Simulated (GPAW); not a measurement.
# ZnO (zincite) (P6_3mc) in GPAW: further runs

The runs below take ZnO (zincite) through band structure, equation of state, with PBEint, BEEF-vdW, LDA.

Everything below comes from runs of GPAW 26.7.0. Logs are shortened: lines on timing, memory, paths and dates and some standing lists are left out, and cuts for length are marked. The log counts tension as positive stress, the text compression.

**Measured values to compare with.**

From “Electronic structure of alkaline earth and post-transition metal oxides”, 2009, arxiv:0908.1581, for a bulk crystal of ZnO: band gap 3.37 eV.

How close the calculation comes is told below.

### Step 1. The crystal as given

The structure is hexagonal, space group P6_3mc (No. 186). Conventional cell: a = 3.249 Å, b = 3.249 Å, c = 5.206 Å, α = 90.00°, β = 90.00°, γ = 120.00°. Zn (site symmetry 3m) has 4 O at 1.97 to 1.98 Å as nearest neighbours. O (site symmetry 3m) is surrounded by 4 Zn at 1.97 to 1.98 Å.

### Step 2. Band structure, PBEint

The input, run.py:

```python
from ase.dft.bandgap import bandgap
from ase.io import read, write
from ase.units import GPa
from gpaw import GPAW, PW, setup_paths

setup_paths.insert(0, '.')

atoms = read('ZnO.cif')

calc = GPAW(mode=PW(800),
            xc='GGA_X_PBEINT+GGA_C_PBEINT',
            kpts={'size': (6, 6, 3), 'gamma': True},
            occupations={'name': 'fermi-dirac', 'width': 0.05},
            nbands=31,
            convergence={'density': 1e-05, 'energy': 1e-05},
            maxiter=150,
            txt='gpaw.txt')
atoms.calc = calc
energy = atoms.get_potential_energy()
forces = atoms.get_forces()
stress = atoms.get_stress()
calc.write('gs.gpw')
write('result.traj', atoms)
print(f'Energy: {energy:.6f} eV')
print('Forces (eV/A):')
print(forces.round(4))
print('Stress (GPa):', (stress / GPa).round(3))
print('Fermi level:', round(calc.get_fermi_level(), 4), 'eV')
print(f'Gap: {bandgap(calc)[0]:.4f} eV, direct: {bandgap(calc, direct=True)[0]:.4f} eV')

path = atoms.cell.bandpath('GMKGALHA,LM,KH', npoints=80, eps=1e-4)
bs_calc = calc.fixed_density(kpts=path, symmetry='off', nbands=45,
                             convergence={'bands': 'CBM+6.0', 'eigenstates': 1e-6}, txt='bands.txt')
bs = bs_calc.band_structure()
bs.write('bs.json')
print(f'Gap on the path: {bandgap(bs_calc)[0]:.4f} eV')
```

The input, ZnO.cif:

```cif
data_ZnO
_cell_length_a 3.24930800
_cell_length_b 3.24930800
_cell_length_c 5.20570900
_cell_angle_alpha 90.00000000
_cell_angle_beta 90.00000000
_cell_angle_gamma 120.00000000
_space_group_name_H-M_alt 'P1'
_space_group_name_Hall 'P 1'
_space_group_IT_number 1
loop_
_space_group_symop_operation_xyz
'x,y,z'
loop_
_atom_site_label
_atom_site_type_symbol
_atom_site_symmetry_multiplicity
_atom_site_Wyckoff_symbol
_atom_site_fract_x
_atom_site_fract_y
_atom_site_fract_z
_atom_site_occupancy
Zn1 Zn 1 a 0.6666666667 0.3333333333 0.0000000000 1
Zn2 Zn 1 a 0.3333333333 0.6666666667 0.5000000000 1
O1 O 1 a 0.3333333333 0.6666666667 0.8790100000 1
O2 O 1 a 0.6666666667 0.3333333333 0.3790100000 1
```

Potentials or basis: PAW data sets generated in the run's folder for this functional, pw.

Command:

```bash
> gpaw-setup -f GGA_X_PBEINT+GGA_C_PBEINT O Zn
> OMP_NUM_THREADS=1 python run.py
```

gpaw.txt:

```text
__  _  _
 | _ |_)|_||  |
 |__||  | ||/\| - 26.7.0

Input parameters:
  mode=PW(ecut=800.0),
  convergence={'density': 1e-05, 'energy': 1e-05},
  kpts=MonkhorstPack(size=(6, 6, 3), gamma=True),
  maxiter=150,
  nbands=31,
  occupations=Occupations(name='fermi-dirac', width=0.05),
  xc=XC(name='GGA_X_PBEINT+GGA_C_PBEINT')

Diagonalizing LCAO Hamiltonian
Converting LCAO to pw mode

        O

        Zn

           O

           Zn

Atoms  # Å, Bohr magnetons
|   | symbol |         x |        y |        z |    initial magnetic moments |
|---|--------|-----------|----------|----------|-----------------------------|
| 0 |     Zn |  1.624654 | 0.937994 | 0.000000 | ( 0.0000,  0.0000,  0.0000) |
| 1 |     Zn | -0.000000 | 1.875989 | 2.602854 | ( 0.0000,  0.0000,  0.0000) |
| 2 |      O | -0.000000 | 1.875989 | 4.575870 | ( 0.0000,  0.0000,  0.0000) |
| 3 |      O |  1.624654 | 0.937994 | 1.973016 | ( 0.0000,  0.0000,  0.0000) |

Unit cell  # Å
| periodic |         x |        y |        z |  lengths |     angles |
|----------|-----------|----------|----------|----------|------------|
|      yes |  3.249308 | 0.000000 | 0.000000 | 3.249308 |  90.000000 |
|      yes | -1.624654 | 2.813983 | 0.000000 | 3.249308 |  90.000000 |
|      yes |  0.000000 | 0.000000 | 5.205709 | 5.205709 | 120.000000 |

Number of symmetries: 6
Symmetry operations  # r_c * U_cc + t_c -> r_c
|   | kind |            matrix            |
|---|------|------------------------------|
| 0 |  σ   |  1, 1, 0,  0,-1, 0,  0, 0, 1 |
| 1 |  E   |  1, 0, 0,  0, 1, 0,  0, 0, 1 |
| 2 |  C3  |  0, 1, 0, -1,-1, 0,  0, 0, 1 |
| 3 |  σ   |  0,-1, 0, -1, 0, 0,  0, 0, 1 |
| 4 |  σ   | -1, 0, 0,  1, 1, 0,  0, 0, 1 |
| 5 |  C3  | -1,-1, 0,  1, 0, 0,  0, 0, 1 |

BZ-sampling:
  Number of BZ points: 108
  Number of IBZ points: 17

  Monkhorst-Pack size: [6, 6, 3]
  Monkhorst-Pack shift: [0.08333333333333333, 0.08333333333333333, 0.0]

K-points  # in reciprocal-cell coordinates
|     |                                coordinates |     weight |
|-----|--------------------------------------------|------------|
|   0 | (  0.00000000,   0.00000000,   0.00000000) | 0.00925926 |
|   1 | (  0.00000000,   0.00000000,   0.33333333) | 0.01851852 |
|   2 | (  0.16666667,   0.00000000,  -0.33333333) | 0.05555556 |
|   3 | (  0.16666667,   0.00000000,   0.00000000) | 0.05555556 |
|   4 | (  0.16666667,   0.00000000,   0.33333333) | 0.05555556 |
|   5 | (  0.33333333,  -0.16666667,   0.00000000) | 0.05555556 |
|   6 | (  0.33333333,  -0.16666667,   0.33333333) | 0.11111111 |
|   7 | (  0.33333333,   0.00000000,  -0.33333333) | 0.05555556 |
|   8 | (  0.33333333,   0.00000000,   0.00000000) | 0.05555556 |
|   9 | (  0.33333333,   0.00000000,   0.33333333) | 0.05555556 |
| ... |                                            |            |
|  16 | (  0.50000000,   0.50000000,   0.33333333) | 0.05555556 |

Plane wave coefficients: 2461
Cutoff: 800.0 eV

Spin-components: 1 (collinear spins)
Bands:           31
Projectors:      22
Spin-degeneracy: 2
Datatype:        complex128

Parallelization:
  kpt:    1
  domain: 1
  band:   1

Density:
  Valence electrons: 36.0
  Components: 1
  Grid points: [24 24 35]
  Charge: 0.0  # |e|

Potential:
  Grid points: [24 24 35]

species:
  Zn:
    name:    Zinc
    Z:       30.0
    valence: 12
    core:    18
    charge:  0.0  # [|e|]
    compensation charges:
      type: gauss
      rc: 0.37  # [Å]
      lmax: 2
    cutoffs:
      filter: 2.14  # [Å]
      core: 2.28  # [Å]
    projectors
    | kind |    occ | energy [eV] | rcut [Å] |
    |------|--------|-------------|----------|
    |   4s |  2.000 |      -5.908 |    1.286 |
    |   4p |  0.000 |      -1.049 |    1.270 |
    |   3d | 10.000 |     -10.097 |    1.180 |
    |    s |        |      21.304 |    1.286 |
    |    p |        |      26.163 |    1.270 |
    |    d |        |      17.114 |    1.180 |

    Using partial waves for Zn as LCAO basis

  O:
    name:    Oxygen
    Z:       8.0
    valence: 6
    core:    2
    charge:  0.0  # [|e|]
    compensation charges:
      type: gauss
      rc: 0.21  # [Å]
      lmax: 2
    cutoffs:
      filter: 1.17  # [Å]
      core: 0.83  # [Å]
    projectors
    | kind |    occ | energy [eV] | rcut [Å] |
    |------|--------|-------------|----------|
    |   2s |  2.000 |     -23.826 |    0.688 |
    |   2p |  4.000 |      -8.913 |    0.598 |
    |    s |        |       3.386 |    0.688 |
    |    p |        |      18.299 |    0.598 |
    |    d |        |       0.000 |    0.619 |

    Using partial waves for O as LCAO basis

Reference energy: -101718.466356  # eV

eigensolver:
  PPCG
  Converge bands: occupied
  niter=2

density mixing:
  MSR1-Mixer
  Pratt-step length: 0.05
  Maximum mixing coefficient: 0.75
  Old densities: 10
  SVD Regularization: 0.005
  Good broyden scale: 1.0
  Trust region scale: 1.0
  Backstep threshold: 4.0
  History deletion threshold: 6.0
  Fourier metric: weight=20.0, sigma=0.015

occupation numbers:
  Fermi-Dirac:
    width: 0.0500  # eV

poisson solver:
  ecut: 6400.0  # eV

xc functional:
  name: GGA_X_PBEINT+GGA_C_PBEINT with 2 nearest neighbor stencil

convergence criteria:
- Maximum integral of absolute [dens]ity change: 1e-05 electrons / valence electron
- Maximum [total energy] change in last 3 cyles: 1e-05 eV / valence electron
- Maximum integral of absolute [eigenst]ate change: 4e-08 eV^2 / valence electron
maximum number of iterations: 150

SCF iterations
|iter     | |      energy | eigst |  dens |
|---------|-|-------------|-------|-------|
|iter:   1| |  -22.031997 | +0.55 |       |
|iter:   2| |  -21.201298 | -1.55 | -1.00 |
|iter:   3| |  -19.170888 | -0.61 | -1.06 |
|iter:   4| |  -19.172598 | -3.07 | -1.63 |
|iter:   5| |  -19.181207 | -2.58 | -1.88 |
|iter:   6| |  -19.181467 | -4.41 | -2.91 |
|iter:   7| |  -19.181668 | -4.98 | -3.25 |
|iter:   8| |  -19.181704c| -5.42 | -3.65 |
|iter:   9| |  -19.181703c| -6.99 | -4.33 |
|iter:  10| |  -19.181704c| -7.76c| -4.71 |
|iter:  11| |  -19.181704c| -7.59c| -4.99 |
|iter:  12| |  -19.181704c| -9.39c| -6.31c|

Converged in 12 steps
Energy contributions relative to reference atoms: (reference = -101718.466356)

Energy contributions:
  Kinetic:          37.851866
  Coulomb:         -33.371531
  Zero:              0.415300
  External:          0.000000
  Xc:              -24.077330
  Entropy:          -0.000018
  Spinorbit:         0.000000
  ----------------------------
  Free energy:     -19.181713
  Extrapolated:    -19.181704

dipole moment: (0.000003, -0.000001, -8.242039)  # |e|*Ang

Fermi level: 4.256
Eigenvalues  # (at kpt = [0.000, 0.000, 0.000])
| band index |      eig [eV] | occ [0-2] |
|------------|---------------|-----------|
|          0 |       -14.169 |     2.000 |
|        ... |               |           |
|         10 |        -0.412 |     2.000 |
|         11 |        -0.412 |     2.000 |
|         12 |        -0.144 |     2.000 |
|         13 |         3.057 |     2.000 |
|         14 |         3.057 |     2.000 |
|         15 |         3.799 |     2.000 |
[... 8 lines left out ...]
|         24 |        17.922 |     0.000 |
|         25 |        17.922 |     0.000 |
|        ... |               |           |
|         30 |        23.634 |     0.000 |

Gap: 0.723 eV
Transition (v -> c):
  (s=0, k=0, n=17, [0.00, 0.00, 0.00]) -> (s=0, k=0, n=18, [0.00, 0.00, 0.00])
No difference between direct/indirect transitions

Forces  # eV/Ang
|        x |        y |        z |
|----------|----------|----------|
| -0.00000 |  0.00000 | -0.06994 |  # Zn   0
|  0.00000 |  0.00000 | -0.07019 |  # Zn   1
| -0.00000 |  0.00000 |  0.07003 |  # O    2
|  0.00000 | -0.00000 |  0.07013 |  # O    3

Stress tensor  # eV/Ang^3
|         x |         y |         z |
|-----------|-----------|-----------|
| -0.006338 | -0.000000 | -0.000000 |
|  0.000000 | -0.006338 |  0.000000 |
| -0.000000 |  0.000000 | -0.016196 |

# Writing to gs.gpw (mode='')
```

Wall time 2.3 min (1 thread of Arm Neoverse V1, shared host); peak memory 0.41 GiB.

What came out:

```yaml
Free_energy: -19.1817 eV
Pressure: 1.5 GPa
Largest_force: 0.070 eV/Å
Band_gap_on_the_k_mesh: 0.72 eV, direct
Band_gap_along_the_path: 0.72 eV, direct
```

Forces on the atoms (eV/Å):
```
Zn   0.000  0.000 -0.070
Zn   0.000  0.000 -0.070
O    0.000  0.000  0.070
O    0.000  0.000  0.070
```

Stress tensor (GPa, compression positive):
```
1.02 0.00 0.00
0.00 1.02 0.00
0.00 0.00 2.59
```

Levels at the corners of the path, in eV from the valence-band top:
| point | band 14 | band 15 | band 16 | band 17 | band 18 | band 19 | band 20 |
| --- | --- | --- | --- | --- | --- | --- | --- |
| Γ | -0.81 | -0.81 | -0.07 | 0.00 | 0.00 | 0.72 | 5.16 |
| M | -3.54 | -2.84 | -2.29 | -1.29 | -0.83 | 5.72 | 6.75 |
| K | -3.51 | -3.51 | -1.93 | -1.93 | -1.72 | 7.55 | 7.65 |
| Γ | -0.81 | -0.81 | -0.07 | 0.00 | 0.00 | 0.72 | 5.16 |
| A | -2.23 | -0.40 | -0.40 | -0.40 | -0.40 | 3.41 | 3.41 |
| L | -3.74 | -1.52 | -1.52 | -1.36 | -1.36 | 5.62 | 5.62 |
| H | -3.69 | -2.70 | -2.70 | -1.23 | -1.23 | 7.90 | 7.90 |
| A | -2.23 | -0.40 | -0.40 | -0.40 | -0.40 | 3.41 | 3.41 |
| L | -3.74 | -1.52 | -1.52 | -1.36 | -1.36 | 5.62 | 5.62 |
| M | -3.54 | -2.84 | -2.29 | -1.29 | -0.83 | 5.72 | 6.75 |
| K | -3.51 | -3.51 | -1.93 | -1.93 | -1.72 | 7.55 | 7.65 |
| H | -3.69 | -2.70 | -2.70 | -1.23 | -1.23 | 7.90 | 7.90 |

Caveat: the k mesh is coarse.

### Step 3. Equation of state, BEEF-vdW

The input, run.py:

```python
from ase import Atoms
from ase.eos import EquationOfState
from ase.io import Trajectory
from ase.units import GPa
from gpaw import GPAW, PW

atoms = Atoms(['Zn', 'Zn', 'O', 'O'],
              cell=[[3.249308, 0.0, 0.0],
                    [-1.624654, 2.8139832727, 0.0],
                    [0.0, 0.0, 5.205709]],
              scaled_positions=[[0.6666666667, 0.3333333333, 0.0],
                                [0.3333333333, 0.6666666667, 0.5],
                                [0.3333333333, 0.6666666667, 0.87901],
                                [0.6666666667, 0.3333333333, 0.37901]],
              pbc=True)

traj = Trajectory('eos.traj', 'w')
volumes, energies = [], []
for x in [0.94, 0.96, 0.98, 1.0, 1.02, 1.04, 1.06]:
    a = atoms.copy()
    a.set_cell(atoms.cell * x**(1 / 3), scale_atoms=True)
    calc = GPAW(mode=PW(800),
                xc={'name': 'BEEF-vdW', 'backend': 'libvdwxc'},
                kpts={'size': (6, 6, 3), 'gamma': True},
                occupations={'name': 'fermi-dirac', 'width': 0.05},
                nbands=31,
                convergence={'density': 1e-05, 'energy': 1e-05},
                maxiter=150,
                txt=f'eos-{x:.2f}.txt')
    a.calc = calc
    energies.append(a.get_potential_energy(force_consistent=True))
    volumes.append(a.get_volume())
    calc.write(f'eos-{x:.2f}.gpw')
    traj.write(a)
    print(f'{x:.2f} {volumes[-1]:10.4f} A^3 {energies[-1]:14.6f} eV', flush=True)

v0, e0, B = EquationOfState(volumes, energies, eos='birchmurnaghan').fit()
print(f'V0 = {v0:.4f} A^3, E0 = {e0:.6f} eV, B0 = {B / GPa:.2f} GPa')
```

Potentials or basis: GPAW PAW data sets (gpaw-data 1.2.1), pw.

Command:

```bash
> OMP_NUM_THREADS=1 python run.py
```

Wall time 3.4 min (1 thread of Arm Neoverse V2, shared host); peak memory 0.41 GiB.

Results (log left out):

| Item | Value |
| --- | --- |
| Equilibrium volume | 12.71 Å³/atom (rough: see the caveat) |
| Bulk modulus at fixed shape and positions | 126 GPa (rough) |

Energy against volume, from the lowest point:
```csv
volume (Å³/atom),energy (meV/atom)
11.186,90.08
11.424,61.85
11.662,39.55
11.900,22.73
12.138,10.85
12.376,3.43
12.614,0.00
```

Caveat: the k mesh is coarse (spacing up to 0.40 Å⁻¹), so the values aren't converged; the minimum lies near or beyond the end of the volumes run; the cell was scaled at fixed shape and fractional positions, which overstates the stiffness of a crystal with free parameters, most of all of layers and chains; the PAW data sets were made with another functional, which shifts forces and pressure a little.

(Part 1 of 2 ends here.)
